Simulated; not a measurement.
# ZrBr: stable or not

It was relaxed at this level from a cell as deposited in COD.

These are results of DFT PBE, scalar-relativistic, plane waves, PAW, not measurements. The final run on the 4-atom cell used 420 eV, a Γ-centred 18×18×18 mesh, 0.10 eV smearing and no spin polarisation.

```cif
data_structure
_symmetry_space_group_name_H-M 'P 1'
_symmetry_Int_Tables_number 1
_cell_length_a 10.6412
_cell_length_b 10.6412
_cell_length_c 10.6412
_cell_angle_alpha 19.123
_cell_angle_beta 19.123
_cell_angle_gamma 19.123
_cell_volume 113.03
loop_
_atom_site_label
_atom_site_type_symbol
_atom_site_fract_x
_atom_site_fract_y
_atom_site_fract_z
_atom_site_occupancy
Zr1 Zr 0.20405 0.20405 0.20405 1
Zr2 Zr 0.79595 0.79595 0.79595 1
Br1 Br 0.40225 0.40225 0.40225 1
Br2 Br 0.59775 0.59775 0.59775 1
```

Energies over the elements count from the elements' standard structures at the same level, with no fitted energy shifts. The references include crystalline Br.

Problem. These tests were run: energy against the elements; phonons at Γ. What do they show?

Solution.

| test | result |
| --- | --- |
| energy against the elements | −1.02 eV/atom |
| phonons at Γ | lowest optical mode 67 cm⁻¹ |

It fails none of these tests. Competing phases weren't compared here. Phonons away from Γ weren't computed.

No dispersion correction is applied, so the spacing and binding between layers, chains or molecules are poorly described. The reference form of Br is held partly by dispersion forces, which this level lacks. The run for the phonons used an 18×18×18 k mesh and Fermi–Dirac smearing of 0.15 eV.

Time and hardware: 5 of the runs behind this took 1.9 s to 17 min of wall time each (median 17 s), on one thread of Intel Xeon 6975P-C (Granite Rapids). Among them: PBE single point (2 runs), 1.9 to 8.6 s each; PBE cell relaxation (2 runs), 17 s to 6.4 min each. Launch command: `dft run input.yaml --threads 1 --pin off --max-ram 2560MiB --backend cpu --events-out ev --progress --plain --runs-dir out`. This isn't a like-for-like benchmark. The hosts were shared with other jobs. The program was a development build.
